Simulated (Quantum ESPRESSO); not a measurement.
# TaSeS: equation of state with PBE

The system is TaSeS.

```
Ta Se S
1.0
     3.43333    0.00000    0.00000
    -1.71666    2.97335    0.00000
     0.00000    0.00000    6.39995
Ta Se S
1 1 1
Direct
  0.00000 0.00000 0.01060
  0.66667 0.33333 0.74391
  0.33333 0.66667 0.24549
```

The cell comes from a database or a generator and needn't be the stable form of this composition.

| Quantity | Value |
| --- | --- |
| Program | Quantum ESPRESSO 7.5 |
| Task | equation of state |
| Functional | PBE |
| Potentials or basis | SSSP 1.3 efficiency PBE |
| Cutoff | 748 eV |
| Density cutoff | 5987 eV |
| k mesh | 9 × 9 × 4 |
| Occupations | fermi-dirac, width 0.05 eV |
| Spin | no spin polarisation |
| Mixing beta | 0.5 |
| Most SCF iterations | 120 |
| SCF threshold | 6e-10 Ry |

- Equilibrium volume: 21.71 Å³/atom
- Bulk modulus at fixed shape and positions: 112 GPa
- Pressure derivative of the bulk modulus: 4.2

Energy against volume, from the lowest point:
```
volume (Å³/atom)  energy (meV/atom)
          20.471              27.16
          20.907              10.93
          21.342               2.13
          21.778               0.00
          22.213               3.89
          22.649              13.19
          23.085              27.37
```

All runs of the series together: 6.6 min on 1 thread of Arm Neoverse V2, on a shared host.

Caveat: the cell was scaled at fixed shape and fractional positions, which overstates the stiffness of a crystal with free parameters, most of all of layers and chains; this functional lacks dispersion, which binds the layers, so the pressure and a relaxed spacing across them are unreliable. Spin-orbit coupling is left out, which matters for the levels of Ta.
